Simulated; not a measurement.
**Sc2Si2O7: field gradients at two levels of theory**

Cell: an entry of the Crystallography Open Database (COD) whose atoms were relaxed with PBE, the cell held.

Space group C2/m (No. 12); a = 6.5030, b = 8.4980, c = 4.6820 Å, β = 102.77°.

| site | Wyckoff | site symmetry | x | y | z |
| --- | --- | --- | --- | --- | --- |
| Sc | 4g | 2 | 0.5000 | 0.8091 | 0.0000 |
| Si | 4i | m | 0.2254 | 0.0000 | 0.4078 |
| O5 | 8j | 1 | 0.2366 | 0.1591 | 0.2137 |
| O9 | 2c | 2/m | 0.0000 | 0.0000 | 0.5000 |
| O10 | 4i | m | 0.3960 | 0.0000 | 0.7221 |

One atom of each set is listed; the run and its k-mesh use a cell of 11 atoms with edges of 5.35, 5.35, 4.68 Å.

First run. Computed with an electronic-structure code: DFT, PBE, plane waves and PAW, scalar-relativistic, 420 eV cutoff, Γ-centred 4×4×5 k-points, Fermi–Dirac smearing 0.02 eV.

| site | V_zz (10²¹ V/m²) | η |
| --- | --- | --- |
| Sc | 3.87 | 0.55 |
| Si | 2.01 | 0.27 |
| O5 | 4.85 | 0.35 |
| O9 | 9.43 | 0.10 |
| O10 | 5.62 | 0.82 |

Second run. The same atoms and settings, except that the functional is r2SCAN and the cutoff is 500 eV.

Task: What does the second run give?

Result: 

```
site  V_zz     η  change of V_zz
  Sc  3.90  0.54           +0.03
  Si  2.01  0.26            0.00
  O5  4.73  0.34           -0.12
  O9  9.28  0.11           -0.15
 O10  5.60  0.86           -0.02
```

The largest change of V_zz is on O9, from 9.43 to 9.28. In per cent, |V_zz| changes by +1 on Sc, 0 on Si, -2 to 0 on O (all sites that start above 0.5).

For the first run: At this cell the principal stresses reach 5 GPa in size with PBE, which can matter for small gradients.
For the second run: The largest force is 0.4 eV/Å, so the atoms aren't at the calculated equilibrium and relaxing them would move these values.

Cost: two timed runs behind this (inputs of 11 atoms) needed 12 s of wall time each, on one thread of AMD EPYC 9R45 (Zen 5). Launch command: `dft run input.yaml --threads 1 --pin off --max-ram 2560MiB --backend cpu --events-out ev --progress --plain --runs-dir out`. The hosts were shared with other jobs. The program was a development build.
